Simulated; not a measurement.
## Equation of state of NaMgF3 under PBEsol

```cif
data_structure
_symmetry_space_group_name_H-M 'Pm-3m'
_symmetry_Int_Tables_number 221
_cell_length_a 3.9508
_cell_length_b 3.9508
_cell_length_c 3.9508
_cell_angle_alpha 90.000
_cell_angle_beta 90.000
_cell_angle_gamma 90.000
_cell_volume 61.67
loop_
_atom_site_label
_atom_site_type_symbol
_atom_site_symmetry_multiplicity
_atom_site_Wyckoff_symbol
_atom_site_fract_x
_atom_site_fract_y
_atom_site_fract_z
_atom_site_occupancy
Mg1 Mg 1 b 0.50000 0.50000 0.50000 1
Na1 Na 1 a 0.00000 0.00000 0.00000 1
F1 F 3 c 0.00000 0.50000 0.50000 1
```

The cell comes from a database or a generator and needn't be the stable form of this composition.

The cell was scaled at fixed shape and fractions and run with an electronic-structure code, all-electron LAPW, scalar-relativistic; PBEsol, k mesh 7 × 7 × 7 on the cell of 5 atoms, fermi-dirac occupations of 0.05 eV, no spin polarisation, no spin-orbit coupling. Energies are those that the program minimises, any entropy of the smearing included.

```csv
V (Å³/atom),energy over the lowest row (meV/atom)
11.5938,2.092
11.8405,0.000
12.0872,0.342
12.3338,?
12.5805,7.355
12.8272,13.594
13.0739,21.405
```

Q: Fit the third-order Birch-Murnaghan form, give V0, B0 and B′, and predict the energy left open.

A: With y = (V0/V)^(2/3), E = E0 + (9 V0 B0/16) [(y - 1)³ B′ + (y - 1)² (6 - 4y)]. Least squares through the rows shown give V0 = 11.9262 Å³/atom, E0 = -0.144 meV, B0 = 73.59 GPa (1 eV/Å³ = 160.218 GPa) and B′ = 4.32, with a largest miss of 0.001 meV. At V = 12.3338 the form with these constants gives 2.870 meV; the run gave 2.868 meV an atom.

Time and hardware: the PBEsol equation of state behind this (5 atoms in its input) took 40 s (wall time) on 4 threads of Intel Xeon Platinum 8259CL (Skylake/Cascade Lake). The host was shared with other jobs. The program was a development build.
